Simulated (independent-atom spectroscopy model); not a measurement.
Photoelectron survey of ZnGeN₂

Material: ZnGeN₂, density 6.043 g/cm³ (from a cell in the Crystallography Open Database). Simulated without chemical shifts from Dirac-Slater cross sections, dipole angular factors and TPP-2M paths; analyser transmission is flat. The TPP-2M gap parameter is set to 0, which shortens the paths if the solid is an insulator. At this photon energy non-dipole terms are ignored and TPP-2M is extrapolated. Listed are full shells bound by more than 14 eV, with kinetic energy above 150 eV and area above 1 % of the strongest (a doublet is listed only if both partners pass the cuts on binding and kinetic energy, and then whole if its stronger partner passes 1 %); Auger lines and the 2s levels of N, O and F are left out, and shallow levels are bands in real solids.

Input settings:

```yaml
task: "xps"
elements: ["Zn", "Ge", "N"]
counts: [1, 1, 2]
density: 6.043   # g/cm^3
photon_energy: 9251.7   # eV
source_analyser_angle: 54.7   # deg
valence_electrons: 26
tpp_gap_parameter: 0.0   # eV
```

Conditions: photon energy 9251.7 eV, 54.7° between source and analyser.

| binding energy (eV) | assignment | relative intensity |
| --- | --- | --- |
| 88.6 | Zn 3p3/2 | 6.4 |
| 91.4 | Zn 3p1/2 | 3.5 |
| 120.8 | Ge 3p3/2 | 9.3 |
| 124.9 | Ge 3p1/2 | 5.1 |
| 139.8 | Zn 3s | 13.6 |
| 180.1 | Ge 3s | 17.1 |
| 401.6 | N 1s | 9.2 |
| 1021.8 | Zn 2p3/2 | 45.1 |
| 1044.9 | Zn 2p1/2 | 24.7 |
| 1196.2 | Zn 2s | 84.0 |
| 1217.0 | Ge 2p3/2 | 61.6 |
| 1248.1 | Ge 2p1/2 | 34.0 |
| 1414.6 | Ge 2s | 100.0 |

Question: How do the shares of the listed intensity compare with the atomic fractions?

Answer: Ge: 54.9 % of the intensity, 25.0 % of the atoms; Zn: 42.9 % of the intensity, 25.0 % of the atoms; N: 2.2 % of the intensity, 50.0 % of the atoms. Subshell cross sections and mean free paths differ from peak to peak.
